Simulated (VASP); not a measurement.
Set up this calculation in VASP 6.6.1, as the native input.

| Item | Value |
| --- | --- |
| Task | single point |
| Functional | PBEsol |
| Potentials or basis | VASP PAW PBE potentials, release 64 (Sn_d, Ir) |
| Cutoff | 520 eV |
| k mesh | 6 × 6 × 6 |
| Occupations | methfessel-paxton, width 0.2 eV |
| Spin | no spin polarisation |
| Dipole correction | no |
| Further INCAR settings | ALGO = Fast; EDIFF = 1e-07; NBANDS = 26 |

The structure of Sn2Ir lies in POSCAR:

```
Sn2Ir
1.0
    0.0000000000      3.1690000000      3.1690000000
    3.1690000000      0.0000000000      3.1690000000
    3.1690000000      3.1690000000      0.0000000000
Sn Ir
2 1
Direct
    0.2500000000      0.2500000000      0.2500000000
    0.7500000000      0.7500000000      0.7500000000
    0.0000000000      0.0000000000      0.0000000000
```

One way to write it, as run:

INCAR

```
SYSTEM = Sn2Ir
  ALGO = Fast
  EDIFF = 1E-7
  ENCUT = 520
  GGA = PS
  ISIF = 2
  ISMEAR = 1
  LASPH = .TRUE.
  LCHARG = .TRUE.
  LELF = .TRUE.
  LREAL = .FALSE.
  LVHAR = .TRUE.
  LWAVE = .FALSE.
  NBANDS = 26
  NELM = 80
  PREC = Accurate
  SIGMA = 0.2
```

KPOINTS

```
k-points
0
G
  6 6 6
  0 0 0
```

Potentials or basis: VASP PAW PBE potentials, release 64 (Sn_d, Ir).

Launch:

```console
$ cat potpaw_PBE.64/Sn_d/POTCAR potpaw_PBE.64/Ir/POTCAR > POTCAR
$ mpirun -np 1 vasp_std > vasp.out
```

It gave:

```json
{"Pressure": "0.5 GPa", "Band gap on the k mesh": "none (metal or under the smearing width)"}
```

Caveat: the PAW data sets were made with another functional, which shifts forces and pressure a little.

Run time: 84 s on 1 thread of AMD EPYC 7R43 64-Core Processor (Zen 3) (shared host), peak memory 0.17 GiB.
